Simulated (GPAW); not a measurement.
# NbIr (P4/mmm) in GPAW: equation of state

Aim: energy against volume of NbIr in PBE, for its equilibrium volume and stiffness.

All numbers are computed with GPAW 26.7.0; they aren't measurements. Logs are shortened: lines on timing, memory, paths and dates and some standing lists are left out, and cuts for length are marked. The log counts tension as positive stress, the text compression.

## (1) Starting point

The structure is tetragonal, space group P4/mmm (No. 123). Conventional cell: a = 2.850 Å, b = 2.850 Å, c = 3.861 Å, α = 90.00°, β = 90.00°, γ = 90.00°. Around Ir (site symmetry 4/mmm) lie 8 Nb at 2.79 Å and 4 Ir at 2.85 Å. Nb (site symmetry 4/mmm) is surrounded by 8 Ir at 2.79 Å and 4 Nb at 2.85 Å.

## (2) Equation of state, PBE

File run.py:

```python
from ase.eos import EquationOfState
from ase.io import Trajectory, read
from ase.units import GPa
from gpaw import GPAW, PW

atoms = read('POSCAR')

traj = Trajectory('eos.traj', 'w')
volumes, energies = [], []
for x in [0.94, 0.96, 0.98, 1.0, 1.02, 1.04, 1.06]:
    a = atoms.copy()
    a.set_cell(atoms.cell * x**(1 / 3), scale_atoms=True)
    calc = GPAW(mode=PW(600),
                xc='PBE',
                kpts={'size': (9, 9, 7), 'gamma': True},
                occupations={'name': 'fermi-dirac', 'width': 0.05},
                nbands=27,
                convergence={'density': 1e-05, 'energy': 1e-05},
                maxiter=150,
                txt=f'eos-{x:.2f}.txt')
    a.calc = calc
    energies.append(a.get_potential_energy(force_consistent=True))
    volumes.append(a.get_volume())
    p = -a.get_stress()[:3].mean() / GPa
    calc.write(f'eos-{x:.2f}.gpw')
    traj.write(a)
    print(f'{x:.2f} {volumes[-1]:10.4f} A^3 {energies[-1]:14.6f} eV {p:9.3f} GPa', flush=True)

v0, e0, B = EquationOfState(volumes, energies, eos='birchmurnaghan').fit()
print(f'V0 = {v0:.4f} A^3, E0 = {e0:.6f} eV, B0 = {B / GPa:.2f} GPa')
```

File POSCAR:

```
NbIr
1.0
    2.8503474350      0.0000000000      0.0000000000
    0.0000000000      2.8503474350      0.0000000000
    0.0000000000      0.0000000000      3.8610000000
Ir Nb
1 1
Direct
    0.0000000000      0.0000000000      0.0000000000
    0.5000000000      0.5000000000      0.5000000000
```

Potentials or basis: GPAW PAW data sets (gpaw-data 1.2.1), pw.

On the command line:

```bash
$ OMP_NUM_THREADS=1 python run.py
```

What it wrote:

```text
__  _  _
 | _ |_)|_||  |
 |__||  | ||/\| - 26.7.0

Input parameters:
  mode=PW(ecut=600.0),
  convergence={'density': 1e-05, 'energy': 1e-05},
  kpts=MonkhorstPack(size=(9, 9, 7), gamma=True),
  maxiter=150,
  nbands=27,
  occupations=Occupations(name='fermi-dirac', width=0.05),
  xc=XC(name='PBE')

Diagonalizing LCAO Hamiltonian
Converting LCAO to pw mode
   .------.
  /|      |
 * |      |
 | |      |
 | | Nb   |
 | .------.
 |/      /
 Ir-----*

Atoms  # Å, Bohr magnetons
|   | symbol |        x |        y |        z |    initial magnetic moments |
|---|--------|----------|----------|----------|-----------------------------|
| 0 |     Ir | 0.000000 | 0.000000 | 0.000000 | ( 0.0000,  0.0000,  0.0000) |
| 1 |     Nb | 1.405912 | 1.405912 | 1.904409 | ( 0.0000,  0.0000,  0.0000) |

Unit cell  # Å
| periodic |        x |        y |        z |  lengths |    angles |
|----------|----------|----------|----------|----------|-----------|
|      yes | 2.811825 | 0.000000 | 0.000000 | 2.811825 | 90.000000 |
|      yes | 0.000000 | 2.811825 | 0.000000 | 2.811825 | 90.000000 |
|      yes | 0.000000 | 0.000000 | 3.808818 | 3.808818 | 90.000000 |

Number of symmetries: 16
Symmetry operations  # r_c * U_cc + t_c -> r_c
|    | kind |            matrix            |
|----|------|------------------------------|
|  0 |  E   |  1, 0, 0,  0, 1, 0,  0, 0, 1 |
|  1 |  σ   |  1, 0, 0,  0, 1, 0,  0, 0,-1 |
|  2 |  σ   |  1, 0, 0,  0,-1, 0,  0, 0, 1 |
|  3 |  C2  |  1, 0, 0,  0,-1, 0,  0, 0,-1 |
|  4 |  σ   |  0, 1, 0,  1, 0, 0,  0, 0, 1 |
|  5 |  C2  |  0, 1, 0,  1, 0, 0,  0, 0,-1 |
|  6 |  C4  |  0, 1, 0, -1, 0, 0,  0, 0, 1 |
|  7 |  S4  |  0, 1, 0, -1, 0, 0,  0, 0,-1 |
|  8 |  C4  |  0,-1, 0,  1, 0, 0,  0, 0, 1 |
|  9 |  S4  |  0,-1, 0,  1, 0, 0,  0, 0,-1 |
| 10 |  σ   |  0,-1, 0, -1, 0, 0,  0, 0, 1 |
| 11 |  C2  |  0,-1, 0, -1, 0, 0,  0, 0,-1 |
| 12 |  σ   | -1, 0, 0,  0, 1, 0,  0, 0, 1 |
| 13 |  C2  | -1, 0, 0,  0, 1, 0,  0, 0,-1 |
| 14 |  C2  | -1, 0, 0,  0,-1, 0,  0, 0, 1 |
| 15 |  i   | -1, 0, 0,  0,-1, 0,  0, 0,-1 |

BZ-sampling:
  Number of BZ points: 567
  Number of IBZ points: 60

  Monkhorst-Pack size: [9, 9, 7]
  Monkhorst-Pack shift: [0, 0, 0]

K-points  # in reciprocal-cell coordinates
|     |                                coordinates |     weight |
|-----|--------------------------------------------|------------|
|   0 | (  0.00000000,   0.00000000,   0.00000000) | 0.00176367 |
|   1 | (  0.00000000,   0.00000000,   0.14285714) | 0.00352734 |
|   2 | (  0.00000000,   0.00000000,   0.28571429) | 0.00352734 |
|   3 | (  0.00000000,   0.00000000,   0.42857143) | 0.00352734 |
|   4 | (  0.11111111,   0.00000000,   0.00000000) | 0.00705467 |
|   5 | (  0.11111111,   0.00000000,   0.14285714) | 0.01410935 |
|   6 | (  0.11111111,   0.00000000,   0.28571429) | 0.01410935 |
|   7 | (  0.11111111,   0.00000000,   0.42857143) | 0.01410935 |
|   8 | (  0.11111111,   0.11111111,   0.00000000) | 0.00705467 |
|   9 | (  0.11111111,   0.11111111,   0.14285714) | 0.01410935 |
| ... |                                            |            |
|  59 | (  0.44444444,   0.44444444,   0.42857143) | 0.01410935 |

Plane wave coefficients: 1023
Cutoff: 600.0 eV

Spin-components: 1 (collinear spins)
Bands:           27
Projectors:      12
Spin-degeneracy: 2
Datatype:        complex128

Parallelization:
  kpt:    1
  domain: 1
  band:   1

Density:
  Valence electrons: 28.0
  Components: 1
  Grid points: [16 16 24]
  Charge: 0.0  # |e|

Potential:
  Grid points: [16 16 24]

species:
  Ir:
    name:    Iridium
    Z:       77.0
    valence: 15
    core:    62
    charge:  0.0  # [|e|]
    compensation charges:
      type: gauss
      rc: 0.40  # [Å]
      lmax: 2
    cutoffs:
      filter: 2.40  # [Å]
      core: 2.36  # [Å]
    projectors
    | kind |    occ | energy [eV] | rcut [Å] |
    |------|--------|-------------|----------|
    |   6s |  2.000 |      -6.307 |    1.296 |
    |   5p |  6.000 |     -54.741 |    1.328 |
    |   6p |  0.000 |      -1.224 |    1.328 |
    |   5d |  7.000 |      -7.169 |    1.286 |
    |    s |        |      20.905 |    1.296 |
    |    d |        |      20.043 |    1.286 |

    Using partial waves for Ir as LCAO basis

  Nb:
    name:    Niobium
    Z:       41.0
    valence: 13
    core:    28
    charge:  0.0  # [|e|]
    compensation charges:
      type: gauss
      rc: 0.40  # [Å]
      lmax: 2
    cutoffs:
      filter: 2.35  # [Å]
      core: 1.51  # [Å]
    projectors
    | kind |    occ | energy [eV] | rcut [Å] |
    |------|--------|-------------|----------|
    |   4s |  2.000 |     -58.361 |    1.323 |
    |   5s |  1.000 |      -3.980 |    1.323 |
    |   4p |  6.000 |     -34.526 |    1.323 |
    |   5p |  0.000 |      -1.111 |    1.323 |
    |   4d |  4.000 |      -3.041 |    1.244 |
    |    d |        |      24.171 |    1.244 |

    Using partial waves for Nb as LCAO basis

Reference energy: -588390.997125  # eV

eigensolver:
  PPCG
  Converge bands: occupied
  niter=2

density mixing:
  MSR1-Mixer
  Pratt-step length: 0.05
  Maximum mixing coefficient: 0.75
  Old densities: 10
  SVD Regularization: 0.005
  Good broyden scale: 1.0
  Trust region scale: 1.0
  Backstep threshold: 4.0
  History deletion threshold: 6.0
  Fourier metric: weight=20.0, sigma=0.015

occupation numbers:
  Fermi-Dirac:
    width: 0.0500  # eV

poisson solver:
  ecut: 4800.0  # eV

xc functional:
  name: PBE with 2 nearest neighbor stencil

convergence criteria:
[... 6 lines left out ...]
|iter     | |      energy | eigst |  dens |
|---------|-|-------------|-------|-------|
|iter:   1| |  -21.987082 | +0.20 |       |
|iter:   2| |  -21.595088 | -2.44 | -1.12 |
|iter:   3| |  -20.781453 | -2.00 | -1.19 |
|iter:   4| |  -20.715554 | -2.53 | -1.58 |
|iter:   5| |  -20.720375 | -3.63 | -2.07 |
|iter:   6| |  -20.724486 | -3.50 | -2.33 |
|iter:   7| |  -20.724347 | -5.26 | -3.06 |
|iter:   8| |  -20.724336c| -6.13 | -3.66 |
|iter:   9| |  -20.724333c| -7.42c| -4.31 |
|iter:  10| |  -20.724333c| -7.90c| -4.99 |
|iter:  11| |  -20.724333c| -8.58c| -5.83c|

Converged in 11 steps
Energy contributions relative to reference atoms: (reference = -588390.997125)

Energy contributions:
  Kinetic:          15.217687
  Coulomb:         -18.158029
  Zero:             -0.283016
  External:          0.000000
  Xc:              -17.493161
  Entropy:          -0.015629
  Spinorbit:         0.000000
  ----------------------------
  Free energy:     -20.732147
  Extrapolated:    -20.724333

dipole moment: (-10.232213, -10.232213, -13.860266)  # |e|*Ang

Fermi level: 13.930
Eigenvalues  # (at kpt = [0.000, 0.000, 0.000])
| band index |      eig [eV] | occ [0-2] |
|------------|---------------|-----------|
|          0 |       -40.851 |     2.000 |
|        ... |               |           |
|          6 |       -16.409 |     2.000 |
|          7 |         5.274 |     2.000 |
|          8 |         7.748 |     2.000 |
|          9 |         8.155 |     2.000 |
|         10 |        11.569 |     2.000 |
|         11 |        11.569 |     2.000 |
[... 8 lines left out ...]
|         20 |        25.842 |     0.000 |
|         21 |        27.288 |     0.000 |
|        ... |               |           |
|         26 |        35.573 |     0.000 |

No gap
No difference between direct/indirect transitions

Stress tensor  # eV/Ang^3
|         x |         y |         z |
|-----------|-----------|-----------|
| -0.101229 |  0.000000 |  0.000000 |
|  0.000000 | -0.101229 |  0.000000 |
|  0.000000 |  0.000000 | -0.124726 |

# Writing to eos-0.96.gpw (mode='')
```

It took 4.1 min on 1 thread of Arm Neoverse V1, shared host; peak memory 0.26 GiB.

What came out:

```yaml
Equilibrium_volume: 15.99 Å³/atom
Bulk_modulus_at_fixed_shape_and_positions: 258 GPa
Pressure_derivative_of_the_bulk_modulus: 4.4
```

Energy against volume, from the lowest point:
```
volume (Å³/atom)  energy (meV/atom)
          14.743              89.71
          15.057              48.27
          15.371              20.40
          15.684               4.70
          15.998               0.00
          16.312               5.17
          16.625              19.20
```

Caveat: the cell was scaled at fixed shape and fractional positions, which overstates the stiffness of a crystal with free parameters, most of all of layers and chains.

## (3) Equation of state, PBE

run.py is that of step 2.

POSCAR is that of step 2.

Potentials or basis: GPAW PAW data sets (gpaw-data 1.2.1), pw.

On the command line:

```bash
$ OMP_NUM_THREADS=1 python run.py
```

What it wrote:

```text
__  _  _
 | _ |_)|_||  |
 |__||  | ||/\| - 26.7.0

Input parameters:
  mode=PW(ecut=600.0),
  convergence={'density': 1e-05, 'energy': 1e-05},
  kpts=MonkhorstPack(size=(9, 9, 7), gamma=True),
  maxiter=150,
  nbands=27,
  occupations=Occupations(name='fermi-dirac', width=0.05),
  xc=XC(name='PBE')

Diagonalizing LCAO Hamiltonian
Converting LCAO to pw mode
   .------.
  /|      |
 * |      |
 | |      |
 | | Nb   |
 | .------.
 |/      /
 Ir-----*

Atoms  # Å, Bohr magnetons
|   | symbol |        x |        y |        z |    initial magnetic moments |
|---|--------|----------|----------|----------|-----------------------------|
| 0 |     Ir | 0.000000 | 0.000000 | 0.000000 | ( 0.0000,  0.0000,  0.0000) |
| 1 |     Nb | 1.405912 | 1.405912 | 1.904409 | ( 0.0000,  0.0000,  0.0000) |

Unit cell  # Å
| periodic |        x |        y |        z |  lengths |    angles |
[... 164 lines left out ...]
|iter:   4| |  -20.715554 | -2.53 | -1.58 |
|iter:   5| |  -20.720375 | -3.63 | -2.07 |
|iter:   6| |  -20.724486 | -3.50 | -2.33 |
|iter:   7| |  -20.724347 | -5.26 | -3.06 |
|iter:   8| |  -20.724336c| -6.13 | -3.66 |
|iter:   9| |  -20.724333c| -7.42c| -4.31 |
|iter:  10| |  -20.724333c| -7.90c| -4.99 |
|iter:  11| |  -20.724333c| -8.58c| -5.83c|

Converged in 11 steps
Energy contributions relative to reference atoms: (reference = -588390.997125)

Energy contributions:
  Kinetic:          15.217687
  Coulomb:         -18.158029
  Zero:             -0.283016
  External:          0.000000
  Xc:              -17.493161
  Entropy:          -0.015629
  Spinorbit:         0.000000
  ----------------------------
  Free energy:     -20.732147
  Extrapolated:    -20.724333

dipole moment: (-10.232213, -10.232213, -13.860266)  # |e|*Ang

Fermi level: 13.930
Eigenvalues  # (at kpt = [0.000, 0.000, 0.000])
| band index |      eig [eV] | occ [0-2] |
|------------|---------------|-----------|
|          0 |       -40.851 |     2.000 |
|        ... |               |           |
|          6 |       -16.409 |     2.000 |
|          7 |         5.274 |     2.000 |
|          8 |         7.748 |     2.000 |
|          9 |         8.155 |     2.000 |
|         10 |        11.569 |     2.000 |
|         11 |        11.569 |     2.000 |
[... 8 lines left out ...]
|         20 |        25.842 |     0.000 |
|         21 |        27.288 |     0.000 |
|        ... |               |           |
|         26 |        35.573 |     0.000 |

No gap
No difference between direct/indirect transitions

Stress tensor  # eV/Ang^3
|         x |         y |         z |
|-----------|-----------|-----------|
| -0.101229 |  0.000000 |  0.000000 |
|  0.000000 | -0.101229 |  0.000000 |
|  0.000000 |  0.000000 | -0.124726 |

# Writing to eos-0.96.gpw (mode='')
```

stdout:

```text
0.94    29.4865 A^3     -20.649265 eV    24.777 GPa
0.96    30.1139 A^3     -20.732147 eV    17.474 GPa
0.98    30.7412 A^3     -20.787888 eV    10.908 GPa
1.00    31.3686 A^3     -20.819294 eV     5.006 GPa
1.02    31.9960 A^3     -20.828687 eV    -0.301 GPa
1.04    32.6234 A^3     -20.818353 eV    -5.073 GPa
1.06    33.2507 A^3     -20.790283 eV    -9.362 GPa
V0 = 31.9708 A^3, E0 = -20.828706 eV, B0 = 257.78 GPa
```

Wall time 4.1 min (1 thread of Arm Neoverse V1, shared host); peak memory 0.3 GiB.

What came out:

* Equilibrium volume: 15.99 Å³/atom
* Bulk modulus at fixed shape and positions: 258 GPa
* Pressure derivative of the bulk modulus: 4.4

Energy against volume, from the lowest point:
```csv
volume (Å³/atom),energy (meV/atom)
14.743,89.71
15.057,48.27
15.371,20.40
15.684,4.70
15.998,0.00
16.312,5.17
16.625,19.20
```

Caveat: the cell was scaled at fixed shape and fractional positions, which overstates the stiffness of a crystal with free parameters, most of all of layers and chains. Spin-orbit coupling is left out, which matters for the levels of Ir.
